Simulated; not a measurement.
## Gradients around a point defect in TiC with Sn replacing C

Defect: Sn replacing C, neutral cell, 54 atoms; a supercell of TiC (rock salt type, Fm-3m) built from a structure deposited in the COD, with the ions relaxed around the defect (PBE).

Space group Fm-3m (No. 225); a = 12.9558 Å.

```
site  Wyckoff  site symmetry       x       y       z
 Ti1      32f            .3m  0.3332  0.8332  0.8332
 Ti2      24e           4m.m  0.5000  0.0000  0.8126
 Ti6      48h           m.m2  0.8326  0.1674  0.0000
Ti27       4a           m-3m  0.0000  0.5000  0.5000
  Sn       4b           m-3m  0.5000  0.0000  0.0000
 C29      48i           m.m2  0.6672  0.1672  0.0000
 C32      32f            .3m  0.8330  0.1670  0.1670
 C42      24e           4m.m  0.0000  0.5000  0.3379
```

One atom of each set is listed; the run and its k-mesh use a cell of 54 atoms with edges of 9.16, 9.16, 9.16 Å.

Level of theory: DFT, PBE, plane waves and PAW, scalar-relativistic, 420 eV cutoff, Γ-centred 3×3×3 k-points, Fermi–Dirac smearing 0.01 eV.

V_zz is the principal component of the electric field gradient with the largest magnitude, η = (V_xx − V_yy)/V_zz and C_Q = eQV_zz/h.

Moments used: Q(47Ti) = 302.0 mb. A dash for C_Q marks nuclei without such a moment.

**Question.** List the sites by distance from the defect with their parameters.

**Answer.** The run is not spin-polarised.

| site | atoms alike | distance (Å) | to the next image (Å) | V_zz (10²¹ V/m²) | η | C_Q (MHz) |
| --- | --- | --- | --- | --- | --- | --- |
| Sn | 1 | 0.00 | 9.16 | 0.00 | – | – |
| Ti2 | 6 | 2.43 | 7.64 | 0.79 | 0.00 | 5.77 |
| C29 | 12 | 3.06 | 6.10 | -0.32 | 0.60 | – |
| Ti1 | 8 | 3.74 | 6.48 | 0.30 | 0.00 | 2.20 |
| C42 | 6 | 4.38 | 6.81 | -0.63 | 0.00 | – |
| Ti6 | 12 | 4.82 | 4.82 | -1.11 | 0.99 | -8.08 |
| C32 | 8 | 5.29 | 5.29 | -0.036 | 0.00 | – |
| Ti27 | 1 | 6.48 | 6.48 | 0.00 | – | 0 |

In the pure host every site is cubic and has no gradient, so all of these come from the defect and its images; values under about 0.05 can also be noise of the relaxation.

The impurity has 6 Ti at 2.43 Å. Its isomer shift, from the density at the nucleus and a line fitted to measured compounds (rms miss 0.12 mm/s), is 2.69 mm/s against SnO₂, with ΔE_Q = 0.00 mm/s.

The defect repeats with the cell of 54 atoms, so it feels its images. Ti6, C32 and Ti27 lie about as near to a second image as to the first, so V_zz and η there (zeros too) aren't those beside a lone defect. The relaxation keeps the site symmetry m-3m of the start, so the impurity can't leave its site; a start off the site could end lower. The gap on the mesh is only 0.18 eV, so the electronic state itself may be unsound. With a gap of 0.2 eV on this mesh, small gradients can still move by 0.1 × 10²¹ V/m² or more as the k-mesh gets denser. The cell keeps the host's lattice, and with the defect in it the PBE pressure is 12 GPa. Where η is near 1 the sign of V_zz means little.

The relaxation (5 steps) took 5.8 min of wall time (5.8 min of CPU time) and 1.5 GiB at its peak, on 1 thread of Arm Neoverse V1 (aarch64; 8 cores open to the job, memory cap 3.0 GiB, no GPU), a shared host with a load of 0.4 a core.
